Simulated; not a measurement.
**EuCd₂Sb₂**

**What was measured.** “Magnetic and electronic structure of the layered rare-earth pnictide EuCd2Sb2”, 2018, arxiv:1806.00559 reports, for a bulk crystal of EuCd2Sb2 at 300 K: lattice constant a 4.703 ± 0.0009 Å.

From “Magnetic exchange induced Weyl state in a semimetal EuCd2Sb2”, 2019, arxiv:1903.12532, for a bulk crystal of EuCd2Sb2: lattice constant c 7.7072 ± 0.0008 Å.

The computed numbers are results of r²SCAN, scalar-relativistic (collinear spin) in a plane-wave PAW code at 500 eV, Γ-centred 8×8×4 mesh, 0.05 eV Gaussian smearing. The datasets are the program's generated set soft_2.

```
Cd Eu Sb
1.0
     4.74301    0.00000    0.00000
    -2.37150    4.10757    0.00000
     0.00000    0.00000    7.68336
Cd Eu Sb
2 1 2
Direct
  0.66667 0.33333 0.36550
  0.33333 0.66667 0.63450
  0.00000 0.00000 0.00000
  0.66667 0.33333 0.75424
  0.33333 0.66667 0.24576
```

The chain of runs began from a structure of the Materials Project database, expanded in volume; all values here are this work's own. Such entries can be computed or ordered models and not known phases.

Magnetic state: ferromagnetic, site spin moments Eu 6.91 μB.

The cell above was scaled in volume, and shape and atoms were relaxed at each volume within its symmetry. Energies are counted from the cell above.

Cell and atoms are those of this level's equilibrium.

| V (Å³/atom) | ΔE (meV/atom) | P (GPa) | largest moment (μB) |
| --- | --- | --- | --- |
| 28.74 | 6.8 | 1.9 | 6.90 |
| 29.34 | 1.6 | 0.9 | 6.91 |
| 29.94 | 0.0 | 0.0 | 6.91 |
| 30.54 | 1.6 | -0.8 | 6.92 |
| 31.14 | 6.1 | -1.6 | 6.93 |
| 32.03 | 17.6 | -2.5 | 6.94 |

(1) What do the points give for the equilibrium volume, the bulk modulus and its pressure derivative (third-order Birch–Murnaghan)?

Answer:

(1) V0 = 29.93 Å³/atom, B0 = 43 GPa, B0′ = 4.3.

B0·V0 = 42.9 GPa × 29.93 Å³ = 8.01 eV/atom sets the scale: near the minimum ΔE ≈ ½ B0 V0 x², with x = V/V0 − 1, and a pressure of 0.4 GPa squeezes the volume by about 1 %. At the ends of the curve: x = −4.0 % predicts 6.3 meV/atom and the run gives 6.8; x = +7.0 % predicts 19.8 meV/atom and the run gives 17.6. The curve is steeper than the parabola on the compressed side and flatter on the expanded side: the bulk modulus rises with pressure.

**Against experiment.** Measured lattice constant a of EuCd2Sb2: 4.703 Å (300 K; “Magnetic and electronic structure of the layered rare-earth pnictide EuCd2Sb2”, 2018, arxiv:1806.00559). This calculation gives 4.743 Å (+0.9 %). 2 values of this kind are on record (4.6926 to 4.703 Å); this one was drawn at random, those with a stated uncertainty first. A measured lattice constant c of EuCd2Sb2 is 7.7072 Å (“Magnetic exchange induced Weyl state in a semimetal EuCd2Sb2”, 2019, arxiv:1903.12532); the calculated 7.683 Å misses it by -0.3 %. 2 values of this kind are on record (7.7072 to 7.7267 Å); this one was drawn at random, those with a stated uncertainty first. The calculation is for a static lattice, without zero-point motion or thermal expansion.

Semilocal functionals without a Hubbard U often give a metal, as here, for f-electron compounds that are insulators. For elements this heavy, spin–orbit coupling would shift levels and gaps; it isn't included here. The run wasn't fully tested for a lower electronic state. Site moments are of spin, integrated over atomic spheres. No antiparallel order was tried.

Run times: 6 of the runs behind this (inputs of 5 atoms) took 89 s to 1.7 min of wall time each (median 95 s), on 4 threads of Arm Neoverse V2. Launch command: `dft run input.yaml --threads 4 --pin off --max-ram 7168MiB --backend cpu --events-out ev --progress --plain --runs-dir out`. The hosts were shared, so the times are rough. The program was a development build.
